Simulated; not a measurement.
Input and command of a calculation (plane waves; scalar-relativistic PAW potentials unless the input names others):

```yaml
crystal:
  lattice:
    - [3.26315979, -0.009412259, 0.0281807055]
    - [-0.0999431983, 35.2094569435, -0.2826589682]
    - [0.0380698179, -0.0359610477, 4.4975942987]
  atoms:
    - { symbol: P, position: [-0.0308746888, 0.9685134658, 0.5823431929] }
    - { symbol: P, position: [0.0174534371, 0.0266576329, 0.4156796975] }
    - { symbol: P, position: [0.5069058071, 0.0294637348, 0.0995347439] }
    - { symbol: P, position: [0.5065154447, 0.9753651665, 0.9024423658] }
basis:
  ecutwfc: 420
kpoints:
  mp_grid: { grid: [8, 1, 6] }
hamiltonian:
  xc: pbesol
scf:
  occupations: { method: gaussian, width: 0.05 }
  convergence: { dr2_threshold: 1.0e-20 }
  max_iter: 100
output:
  forces: true
  eigenvalues: true
  stress: true
```

```bash
dft run input.yaml --threads 2 --pin off --max-ram 5120MiB --backend cpu --events-out ev --progress --plain --runs-dir out
```

Abridged log:
```
Basis set: ecut = 420 eV, 10159 PW (Γ), exchange–correlation on 48×480×64 points (8 copies of the dense FFT grid, shifted against one another)
Bands: 14, of which v1, the nominal top of the filled ones, is band 10 counted from 1 (9 counted from 0)
Symmetry: 1 space group operations
k-points: 26 of 48 (time reversal used)
SCF iter   1: F=—  HF=-2959.521465 eV  |F-HF|=—  |Δ(HF+E_count)|=         —  Δρ=1.51e-3  dr2=1.62e-2  ethr=1.77e-3  ⟨swp⟩=12.9  Hψ=3923  notcnv=0
SCF iter   2: F=—  HF=-2959.518470 eV  |F-HF|=—  |Δ(HF+E_count)|=   2.99e-3  Δρ=6.64e-4  dr2=2.38e-3  ethr=8.09e-5  ⟨swp⟩=2.6  Hψ=896  notcnv=0
SCF iter   3: F=—  HF=-2959.518703 eV  |F-HF|=—  |Δ(HF+E_count)|=   2.33e-4  Δρ=2.21e-4  dr2=1.04e-3  ethr=1.19e-5  ⟨swp⟩=2.7  Hψ=691  notcnv=0
SCF iter   4: F=—  HF=-2959.518696 eV  |F-HF|=—  |Δ(HF+E_count)|=   7.42e-6  Δρ=1.34e-4  dr2=7.51e-4  ethr=5.22e-6  ⟨swp⟩=2.5  Hψ=529  notcnv=0
SCF iter   5: F=—  HF=-2959.518625 eV  |F-HF|=—  |Δ(HF+E_count)|=   7.11e-5  Δρ=5.32e-5  dr2=3.15e-5  ethr=3.75e-6  ⟨swp⟩=2.0  Hψ=424  notcnv=0
SCF iter   6: F=—  HF=-2959.518635 eV  |F-HF|=—  |Δ(HF+E_count)|=   1.06e-5  Δρ=1.82e-5  dr2=2.28e-6  ethr=1.58e-7  ⟨swp⟩=2.3  Hψ=508  notcnv=0
SCF iter   7: F=—  HF=-2959.518666 eV  |F-HF|=—  |Δ(HF+E_count)|=   3.01e-5  Δρ=4.30e-6  dr2=1.31e-7  ethr=1.14e-8  ⟨swp⟩=2.6  Hψ=636  notcnv=0
SCF iter   8: F=—  HF=-2959.518666 eV  |F-HF|=—  |Δ(HF+E_count)|=   8.03e-8  Δρ=1.36e-6  dr2=1.40e-8  ethr=6.54e-10  ⟨swp⟩=2.4  Hψ=642  notcnv=0
   ...
SCF iter  13: F=—  HF=-2959.518666 eV  |F-HF|=—  |Δ(HF+E_count)|=  1.82e-12  Δρ=1.73e-9  dr2=2.56e-14  ethr=1.57e-15 (applied; sched 1.00e-12)  ⟨swp⟩=2.5  Hψ=660  notcnv=0
SCF iter  14: F=—  HF=-2959.518666 eV  |F-HF|=—  |Δ(HF+E_count)|=  3.18e-12  Δρ=5.82e-10  dr2=1.16e-14  ethr=1.28e-16 (applied; sched 1.00e-12)  ⟨swp⟩=2.7  Hψ=730  notcnv=0
SCF iter  15: F=—  HF=-2959.518666 eV  |F-HF|=—  |Δ(HF+E_count)|=  2.73e-12  Δρ=3.49e-10  dr2=4.57e-15  ethr=5.80e-17 (applied; sched 1.00e-12)  ⟨swp⟩=2.3  Hψ=501  notcnv=0
SCF iter  16: F=—  HF=-2959.518666 eV  |F-HF|=—  |Δ(HF+E_count)|=  1.82e-12  Δρ=1.38e-10  dr2=5.79e-16  ethr=2.28e-17 (applied; sched 1.00e-12)  ⟨swp⟩=2.8  Hψ=548  notcnv=0
SCF iter  17: F=—  HF=-2959.518666 eV  |F-HF|=—  |Δ(HF+E_count)|=  2.73e-12  Δρ=4.20e-11  dr2=4.18e-17  ethr=2.90e-18 (applied; sched 1.00e-12)  ⟨swp⟩=2.2  Hψ=646  notcnv=0
SCF iter  18: F=—  HF=-2959.518666 eV  |F-HF|=—  |Δ(HF+E_count)|=  3.64e-12  Δρ=9.31e-12  dr2=9.82e-19  ethr=9.19e-19 (applied; sched 1.00e-12)  ⟨swp⟩=2.1  Hψ=647  notcnv=0
SCF iter  19: F=—  HF=-2959.518666 eV  |F-HF|=—  |Δ(HF+E_count)|=  4.09e-12  Δρ=2.03e-12  dr2=2.07e-20  ethr=9.19e-19 (applied; sched 1.00e-12)  ⟨swp⟩=2.2  Hψ=567  notcnv=0
SCF iter  20: F=-2959.518666 eV  HF=-2959.518666 eV  |F-HF|=5.91e-12  |Δ(HF+E_count)|=  1.36e-12  Δρ=3.02e-13  dr2=1.40e-21  ethr=1.00e-12  ⟨swp⟩=1.0  Hψ=468  notcnv=0
SCF 1 converged in 20 iterations: F = -2959.518666 eV  dr2 = 1.40e-21
SCF converged after 20 iterations
Free energy (F): -2959.518666 eV
Harris-Foulkes:  -2959.518666 eV  (|F-HF|=5.91e-12)
Internal energy: -2959.518666 eV  (E = F + TS)
E sigma→0 (E₀):  -2959.518666 eV
Fermi energy:    -2.870727 eV
--- Forces (eV/Å), atoms counted from 1 ---
  atom   1  P      1.74808305    -0.20248461    -0.45032898
  atom   2  P     -0.83382281     0.39970708     0.42987023
  atom   3  P      0.63754885     2.05156366    -0.33594317
  atom   4  P     -1.55180909    -2.24878611     0.35640193
--- Stress (GPa, compression-positive) ---
        0.562427      -0.214240      -1.064464
       -0.214240       1.450691       0.072444
       -1.064464       0.072444       0.821414
  P = ⅓ Tr σ = 0.9448 GPa (9.448 kbar)
```

One setting here is needlessly strict: a threshold far tighter than needed (scf.convergence.dr2_threshold: not typed → 1e-20). It leaves the result as it was and can only cost iterations: the run converged in 20 SCF iterations (reference: 8) with an energy at zero smearing within 0.01 meV/atom of the reference's, pressure 0.94 GPa, largest force 2.755 eV/Å, gap on the mesh 0.86 eV. A reference run from the same start on usual settings converged with pressure 0.94 GPa, largest force 2.755 eV/Å, gap on the mesh 0.86 eV.

Time: 12 s on 2 threads of AMD EPYC 7R43 64-Core Processor (Zen 3), with other jobs on the host, peak memory 0.65 GiB.